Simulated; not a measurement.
# CrPdO2 (R-3m): notebook, part 2 of 3

Earlier steps stand in the parts before.

### Step 4. Band structure, BLYP, collinear spin, ferromagnetic start

Input file input.yaml:

```yaml
crystal:
  lattice:
    - [1.4720562901, 0.8498920953, 6.0193976397]
    - [-1.4720562901, 0.8498920953, 6.0193976397]
    - [0.0, -1.6997841907, 6.0193976397]
  atoms:
    - { symbol: Pd, position: [0.0, 0.0, 0.0] }
    - { symbol: Cr, position: [0.5, 0.5, 0.5], spin: 3.0 }
    - { symbol: O, position: [0.11132591, 0.11132591, 0.11132591] }
    - { symbol: O, position: [0.88867409, 0.88867409, 0.88867409] }
hamiltonian:
  xc: blyp
  pseudopotentials: { kind: paw }
magnetization:
  spin_polarized: true
kpoints:
  mp_grid: { grid: [10, 10, 10] }
  band_path:
    path:
      - [[0.0, 0.0, 0.0], [0.5, 0.0, 0.0], [0.5, 0.179956828, -0.179956828]]
      - [[0.820043172, 0.5, 0.179956828], [0.5, 0.5, 0.5], [0.0, 0.0, 0.0], [0.339978414, 0.0, -0.339978414]]
      - [[0.660021586, 0.339978414, 0.0], [0.5, 0.5, 0.0], [0.660021586, 0.660021586, 0.179956828], [0.5, 0.5, 0.5]]
      - [[0.5, 0.0, 0.0], [0.820043172, 0.339978414, 0.339978414]]
    npoints: 14
scf:
  occupations: { method: fermi_dirac, width: 0.05 }
  n_extra_bands: 10
output:
  forces: true
  stress: true
  eigenvalues: true
  fatbands: true
```

Potentials or basis: built-in PAW.

Command:

```
$ dft run input.yaml --threads 2 --pin off --max-ram 5632MiB --backend cpu --events-out ev --progress --plain --runs-dir out
```

The log of the run:

```text
Warning: RAYON_NUM_THREADS=2 ignored (pool sized by the plan → 2); use --threads N
[... 92 lines left out ...]
  k-point 0 ↑: bands = ["-70.1198", "-58.8369", "-36.2225", "-35.5733", "-35.5733", "-30.2504", "-30.1883", "-30.1883", "-6.2276", "-4.6314", "5.9122", "8.1698", "8.1698", "9.5517", "10.1920", "11.2286", "11.2286", "11.7938", "11.7938", "12.4812", "12.4812", "12.9876", "12.9876", "13.3753", "17.0543", "17.1703", "17.1703", "20.4173", "23.0174", "26.1574", "31.0468", "31.5769"]
  k-point 1 ↑: bands = ["-70.1185", "-58.8346", "-36.2208", "-35.5874", "-35.5769", "-30.2468", "-30.2081", "-30.1926", "-6.1246", "-4.6474", "6.0403", "7.9338", "8.2427", "9.6784", "10.4035", "10.7918", "10.9443", "11.7289", "11.9584", "12.3878", "12.4897", "13.0842", "13.2071", "13.4127", "16.9194", "17.1114", "17.2237", "20.9063", "23.2614", "26.5673", "30.4311", "30.6263"]
  k-point 2 ↑: bands = ["-70.1151", "-58.8288", "-36.2165", "-35.6242", "-35.5861", "-30.2602", "-30.2370", "-30.2039", "-5.8457", "-4.6914", "6.3836", "7.5484", "8.4306", "9.3177", "10.4004", "10.4349", "10.7526", "11.7018", "12.1864", "12.3700", "12.5134", "13.1934", "13.5585", "13.5670", "16.5439", "16.9863", "17.5141", "22.0093", "23.9143", "27.5187", "28.5767", "28.9925"]
  k-point 115 ↓: bands = ["-70.1403", "-55.9930", "-36.2302", "-35.6003", "-35.6003", "-27.4826", "-27.4352", "-27.4352", "-5.9800", "-4.8089", "7.4451", "8.4593", "8.7579", "8.7579", "9.5816", "10.6411", "10.6411", "11.7710", "11.7710", "13.3425", "13.3425", "15.6409", "15.6409", "16.5539", "18.1534", "18.1534", "18.1909", "19.5640", "23.5289", "26.5303", "31.2477", "32.5330"]
```

bands.tsv:

```text
[... 154 lines left out ...]
```

Run time: 9.7 s. Hardware: 2 threads of Intel Xeon 6975P-C (Granite Rapids), shared host; peak memory 0.58 GiB.

Results:

- Free energy: -11511.8298 eV
- Pressure: 11.3 GPa
- Largest force: 0.156 eV/Å
- Band gap on the k mesh: none (metal or under the smearing width)
- Net moment: 2.81 μB per cell
- Absolute moment: 2.92 μB per cell
- Site moments: Pd -0.02; Cr +2.31; O +0.02 μB

Forces on the atoms (eV/Å):
```
Pd   0.000  0.000  0.000
Cr   0.000  0.000  0.000
O    0.000  0.000  0.156
O    0.000  0.000 -0.156
```

Levels at the corners of the path, in eV from the Fermi level:
Spin up:
```
point  band 19  band 20  band 21  band 22  band 23  band 24  band 25  band 26  band 27  band 28
    Γ    -2.29    -1.61    -1.61    -1.10    -1.10    -0.71     2.97     3.08     3.08     6.33
    L    -1.30    -1.20    -0.58    -0.43    -0.36     0.77     2.54     2.81     3.64     7.71
   B1    -2.08    -1.72    -1.04    -0.77    -0.29     0.81     2.54     2.66     6.74     7.74
    B    -2.08    -1.72    -1.04    -0.77    -0.29     0.81     2.54     2.66     6.74     7.74
    Z    -2.28    -1.27    -1.27    -0.75    -0.75    -0.19     2.84     2.84     4.08     5.16
    Γ    -2.29    -1.61    -1.61    -1.10    -1.10    -0.71     2.97     3.08     3.08     6.33
    X    -2.09    -1.71    -1.04    -0.77    -0.28     0.80     2.55     2.63     7.02     7.48
    Q    -2.09    -1.71    -1.04    -0.77    -0.28     0.80     2.55     2.63     7.02     7.48
    F    -1.59    -1.32    -0.58    -0.43    -0.40     0.73     2.78     3.05     3.57     8.49
   P1    -1.47    -1.31    -0.58    -0.44    -0.41     0.73     2.70     2.98     3.57     8.31
    Z    -2.28    -1.27    -1.27    -0.75    -0.75    -0.19     2.84     2.84     4.08     5.16
    L    -1.30    -1.20    -0.58    -0.43    -0.36     0.77     2.54     2.81     3.64     7.71
    P    -1.47    -1.31    -0.58    -0.44    -0.41     0.73     2.70     2.98     3.57     8.31
```
Spin down:
```
point  band 17  band 18  band 19  band 20  band 21  band 22  band 23  band 24
    Γ    -2.82    -2.32    -2.32    -1.38    -1.38     1.57     1.57     1.64
    L    -3.77    -1.86    -1.18    -0.47     0.78     1.10     2.55     2.56
   B1    -2.33    -2.08    -1.97    -1.62     0.26     1.91     2.48     2.61
    B    -2.33    -2.08    -1.97    -1.62     0.26     1.91     2.48     2.61
    Z    -3.45    -2.32    -2.32    -0.75    -0.75     1.55     1.55     2.47
    Γ    -2.82    -2.32    -2.32    -1.38    -1.38     1.57     1.57     1.64
    X    -2.28    -2.13    -1.96    -1.63     0.27     1.91     2.47     2.62
    Q    -2.28    -2.13    -1.96    -1.63     0.27     1.91     2.47     2.62
    F    -3.80    -2.38    -1.48    -0.47     0.13     1.80     2.55     2.60
   P1    -3.78    -2.16    -1.38    -0.48     0.25     1.62     2.55     2.60
    Z    -3.45    -2.32    -2.32    -0.75    -0.75     1.55     1.55     2.47
    L    -3.77    -1.86    -1.18    -0.47     0.78     1.10     2.55     2.56
    P    -3.78    -2.16    -1.38    -0.48     0.25     1.62     2.55     2.60
```

Caveat: the pressure holds a Pulay correction of +0.8 GPa for the finite cutoff; a cell with one magnetic atom can't hold antiferromagnetic order, which such compounds often take; semilocal functionals often make such compounds metallic where correlation or magnetic order opens a gap, which also shifts bond lengths; the PAW data sets come from PBE, with cores solved anew for the run's functional, which leaves a small shift of forces and pressure.

### Step 5. Band structure, LDA, collinear spin, ferromagnetic start

input.yaml: that of step 4 with these lines changed.

```diff
@@ -11,3 +11,3 @@
 hamiltonian:
-  xc: blyp
+  xc: lda
   pseudopotentials: { kind: paw }
```

Potentials or basis: built-in PAW.

Command:

```
$ dft run input.yaml --threads 2 --pin off --max-ram 5632MiB --backend cpu --events-out ev --progress --plain --runs-dir out
```

The log of the run:

```text
Warning: RAYON_NUM_THREADS=2 ignored (pool sized by the plan → 2); use --threads N
[... 88 lines left out ...]
  k-point 0 ↑: bands = ["-70.6477", "-59.0757", "-36.8258", "-36.1611", "-36.1611", "-30.7540", "-30.6825", "-30.6825", "-6.8936", "-5.1989", "4.9445", "7.2305", "7.2305", "8.7249", "9.2976", "10.4177", "10.4177", "11.1380", "11.1380", "11.8540", "11.8540", "12.2978", "12.2978", "12.7423", "16.1536", "16.2269", "16.2269", "19.1965", "21.9469", "24.8686", "29.9140", "30.3559"]
  k-point 1 ↑: bands = ["-70.6464", "-59.0733", "-36.8242", "-36.1753", "-36.1647", "-30.7502", "-30.7036", "-30.6871", "-6.7848", "-5.2156", "5.0757", "6.9859", "7.3040", "8.8386", "9.5299", "9.9796", "10.1302", "11.0675", "11.3044", "11.7349", "11.8583", "12.3970", "12.5351", "12.7807", "15.9611", "16.1570", "16.3295", "19.7035", "22.1786", "25.2872", "29.2188", "29.4236"]
  k-point 2 ↑: bands = ["-70.6429", "-59.0671", "-36.8197", "-36.2124", "-36.1740", "-30.7587", "-30.7398", "-30.6991", "-6.4897", "-5.2617", "5.4270", "6.5914", "7.4932", "8.4311", "9.5901", "9.6117", "9.9411", "11.0101", "11.4898", "11.7221", "11.8751", "12.5114", "12.9319", "12.9371", "15.5594", "16.0040", "16.6300", "20.8211", "22.8009", "26.2367", "27.4679", "27.7481"]
  k-point 115 ↓: bands = ["-70.6727", "-56.3601", "-36.8392", "-36.1917", "-36.1917", "-28.1103", "-28.0455", "-28.0455", "-6.5955", "-5.3762", "6.4982", "7.5780", "7.9292", "7.9292", "8.7571", "9.8864", "9.8864", "11.1186", "11.1186", "12.6919", "12.6919", "14.6609", "14.6609", "15.5662", "17.3310", "17.3755", "17.3755", "18.4115", "22.2592", "25.4133", "30.1558", "31.3666"]
```

bands.tsv:

```text
[... 154 lines left out ...]
```

Wall time 12 s (2 threads of Intel Xeon Platinum 8488C (Sapphire Rapids), shared host); peak memory 0.57 GiB.

Results:

```yaml
Free_energy: -11278.3585 eV
Pressure: -11.7 GPa
Largest_force: 0.327 eV/Å
Band_gap_on_the_k_mesh: none (metal or under the smearing width)
Net_moment: 2.74 μB per cell
Absolute_moment: 2.89 μB per cell
Site_moments: Pd -0.03; Cr +2.26; O +0.01 μB
```

Forces on the atoms (eV/Å):
```
Pd   0.000  0.000  0.000
Cr   0.000  0.000  0.000
O    0.000  0.000  0.327
O    0.000  0.000 -0.327
```

Levels at the corners of the path, in eV from the Fermi level:
Spin up:
```csv
point,band 19,band 20,band 21,band 22,band 23,band 24,band 25,band 26,band 27,band 28
Γ,-2.25,-1.54,-1.54,-1.09,-1.09,-0.65,2.76,2.83,2.83,5.80
L,-1.31,-1.16,-0.46,-0.37,-0.24,0.72,2.22,2.50,3.36,7.39
B1,-2.08,-1.70,-0.93,-0.77,-0.20,0.79,2.21,2.36,6.47,7.47
B,-2.08,-1.70,-0.93,-0.77,-0.20,0.79,2.21,2.36,6.47,7.47
Z,-2.24,-1.23,-1.23,-0.70,-0.70,-0.11,2.56,2.56,3.91,4.68
Γ,-2.25,-1.54,-1.54,-1.09,-1.09,-0.65,2.76,2.83,2.83,5.80
X,-2.08,-1.69,-0.94,-0.76,-0.18,0.78,2.22,2.33,6.75,7.22
Q,-2.08,-1.69,-0.94,-0.76,-0.18,0.78,2.22,2.33,6.75,7.22
F,-1.57,-1.27,-0.46,-0.37,-0.31,0.63,2.54,2.77,3.28,8.28
P1,-1.44,-1.27,-0.45,-0.38,-0.32,0.64,2.44,2.70,3.29,8.01
Z,-2.24,-1.23,-1.23,-0.70,-0.70,-0.11,2.56,2.56,3.91,4.68
L,-1.31,-1.16,-0.46,-0.37,-0.24,0.72,2.22,2.50,3.36,7.39
P,-1.44,-1.27,-0.45,-0.38,-0.32,0.64,2.44,2.70,3.29,8.01
```
Spin down:
```
point  band 18  band 19  band 20  band 21  band 22  band 23
    Γ    -2.28    -2.28    -1.33    -1.33     1.29     1.29
    L    -1.86    -1.14    -0.41     0.73     0.78     2.27
   B1    -2.07    -1.95    -1.60     0.17     1.60     2.20
    B    -2.07    -1.95    -1.60     0.17     1.60     2.20
    Z    -2.27    -2.27    -0.70    -0.70     1.27     1.27
    Γ    -2.28    -2.28    -1.33    -1.33     1.29     1.29
    X    -2.12    -1.94    -1.61     0.17     1.60     2.19
    Q    -2.12    -1.94    -1.61     0.17     1.60     2.19
    F    -2.40    -1.43    -0.41    -0.01     1.61     2.28
   P1    -2.17    -1.34    -0.42     0.10     1.42     2.28
    Z    -2.27    -2.27    -0.70    -0.70     1.27     1.27
    L    -1.86    -1.14    -0.41     0.73     0.78     2.27
    P    -2.17    -1.34    -0.42     0.10     1.42     2.28
```

Caveat: the pressure holds a Pulay correction of +0.8 GPa for the finite cutoff; a cell with one magnetic atom can't hold antiferromagnetic order, which such compounds often take; semilocal functionals often make such compounds metallic where correlation or magnetic order opens a gap, which also shifts bond lengths; the PAW data sets come from PBE, with cores solved anew for the run's functional, which leaves a small shift of forces and pressure. With open d or f shells a metallic result of LDA can be an artefact of self-interaction; +U or a hybrid may open a gap.

(Part 2 of 3 ends here.)
